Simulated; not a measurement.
GdHO2: frames of a relaxation, Gd_H+H_Gd, charge +0, atoms relaxed at the host's cell

Computed with a plane-wave PAW code (scalar-relativistic, PAW set soft_2): PBE+U (Gd 6 eV), collinear spin, 420 eV cutoff, k-mesh 2×2×2 shifted by half a step.

Positions in Å and forces in eV/Å; free energies count from the last frame.

```
16
Lattice="4.384 3.750 -0.001 4.384 -3.750 -0.001 1.976 0.000 -5.812" Properties=species:S:1:pos:R:3:forces:R:3 pbc="T T T" step=1 dE=103.059eV
Gd    7.445   -0.938   -4.716   -2.237   -0.300   -3.952
Gd    3.061   -0.938   -4.715    1.354    0.288   -0.838
H     3.269    0.888   -1.102   -0.321   -0.679    1.244
Gd    7.683    0.938   -1.100   -1.185    2.804    2.842
Gd    5.139    2.812   -2.455  476.717  -14.389   29.375
H     5.127   -0.938   -2.493   -0.085    0.029    0.225
H     5.617   -2.813   -3.321   -0.129    1.364   -0.487
H     5.617    0.938   -3.321    0.003   -1.400   -0.546
O     5.233    2.813   -5.546   -0.032    0.500    0.631
O     5.233   -0.938   -5.546    0.205   -0.585   -0.065
O     5.512   -2.813   -0.268   -0.808   -0.369   -0.298
O     5.512    0.938   -0.268    0.606    0.268   -0.207
O     4.211    2.839   -2.508 -475.330   13.190  -27.130
O     4.158   -0.938   -2.553   -0.224   -0.628   -0.567
O     6.586   -2.813   -3.261    0.824    0.349   -0.296
O     6.586    0.938   -3.261    0.651   -0.442    0.070
```

```
16
Lattice="4.384 3.750 -0.001 4.384 -3.750 -0.001 1.976 0.000 -5.812" Properties=species:S:1:pos:R:3:forces:R:3 pbc="T T T" step=12 dE=3.385eV
Gd    7.476   -0.891   -4.939    1.761   -0.167    0.873
Gd    3.123   -0.936   -4.697   -1.614   -0.076    0.438
H     3.011    0.120   -0.120    0.836   -1.683    0.402
Gd    7.746    0.898   -1.059    0.145   -2.054   -0.427
Gd    5.724    2.882   -2.011    0.820    0.605   -0.238
H     4.939   -0.670   -2.270   -1.006   -0.431   -0.377
H     5.609   -2.563   -3.562    0.041    0.036    0.080
H     5.503    0.809   -3.557    0.000    0.053   -0.077
O     5.316    2.821   -5.559   -0.029    0.788   -0.125
O     5.247   -0.863   -5.651   -0.528    2.570   -0.482
O     5.559   -2.906   -0.335   -0.188   -0.447   -0.283
O     5.630    1.075   -0.386    0.136    0.013    0.112
O     3.996    3.181   -2.886   -0.822    0.281   -0.008
O     4.161   -1.164   -2.649    0.636    0.448    0.367
O     6.536   -2.852   -3.452    0.069   -0.266   -0.060
O     6.415    1.036   -3.305   -0.254    0.332   -0.200
```

```
16
Lattice="4.384 3.750 -0.001 4.384 -3.750 -0.001 1.976 0.000 -5.812" Properties=species:S:1:pos:R:3:forces:R:3 pbc="T T T" step=35 dE=0.000eV
Gd    7.889   -1.785   -4.625    0.002    0.000   -0.001
Gd    2.837   -1.809   -4.977    0.001   -0.005   -0.002
H     3.781   -1.001   -0.107   -0.001   -0.002    0.000
Gd    7.431    0.040   -1.362   -0.001    0.001    0.002
Gd    6.568    3.901   -1.772    0.001    0.003   -0.002
H     4.814    0.232   -3.104    0.000   -0.002    0.001
H     5.370   -1.386   -3.076    0.000    0.000    0.000
H     5.489    2.092   -2.890    0.003   -0.002   -0.001
O     5.206    1.737   -6.079    0.000    0.000   -0.001
O     4.935   -1.518   -6.110   -0.002    0.000    0.004
O     5.018   -3.501   -0.146   -0.002    0.001    0.000
O     5.500   -0.054   -0.055    0.000    0.000    0.001
O     4.615    3.302   -2.991    0.001    0.001    0.000
O     3.930   -0.135   -3.342    0.001    0.002    0.001
O     6.306   -1.585   -2.873   -0.001    0.002   -0.001
O     6.302    1.447   -2.928   -0.002    0.001   -0.001
```

Caveats: open f or d shells may hold a state above the lowest.

Time and hardware: 4 timed runs behind this (inputs of 8 to 16 atoms) needed 2.1 to 77 s of wall time each, on 8 threads of Intel Xeon Platinum 8488C (Sapphire Rapids). Of these: PBE+U single point (16 atoms), 2.1 s; PBE+U cell relaxation (8 atoms), 33 s; PBE+U relaxation (16 atoms), 77 s. Launch command: `dft run input.yaml --threads 8 --pin off --max-ram 14336MiB --backend cpu --events-out ev --progress --plain --runs-dir out`. Each time covers all that its run computed. The machines were shared with other jobs. The program was a development build.
